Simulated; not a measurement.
# Mo2C: equation of state with PBEsol

Crystal: Mo2C.

```
Mo C
1.0
     3.05605    0.00000    0.00000
    -1.52802    2.64662    0.00000
     0.00000    0.00000    4.63896
Mo C
2 1
Cartesian
  1.5280 0.8822 3.4803
  0.0000 1.7644 1.1587
  0.0000 0.0000 2.3195
```

The cell comes from a database or a generator and needn't be the stable form of this composition.

| Item | Value |
| --- | --- |
| Program | unnamed code |
| Task | equation of state |
| Functional | PBEsol |
| Potentials or basis | all-electron LAPW, scalar-relativistic |
| Basis error allowed | 0.001 eV/atom |
| k mesh | 10 × 10 × 6 |
| Occupations | fermi-dirac, width 0.05 eV |
| Spin | no spin polarisation |

```
Equilibrium volume                        : 12.27 Å³/atom
Bulk modulus at fixed shape and positions : 320 GPa
Pressure derivative of the bulk modulus   : 4.3
```

Energy against volume, from the lowest point:
```
volume (Å³/atom)  energy (meV/atom)
          11.757              23.24
          12.007               5.91
          12.257               0.00
          12.507               4.35
          12.757              17.92
          13.007              39.74
          13.257              68.98
```

All runs of the series together: 2.7 min on 2 threads of Arm Neoverse V1, on a shared host.

Caveat: the cell was scaled at fixed shape and fractional positions, which overstates the stiffness of a crystal with free parameters, most of all of layers and chains.
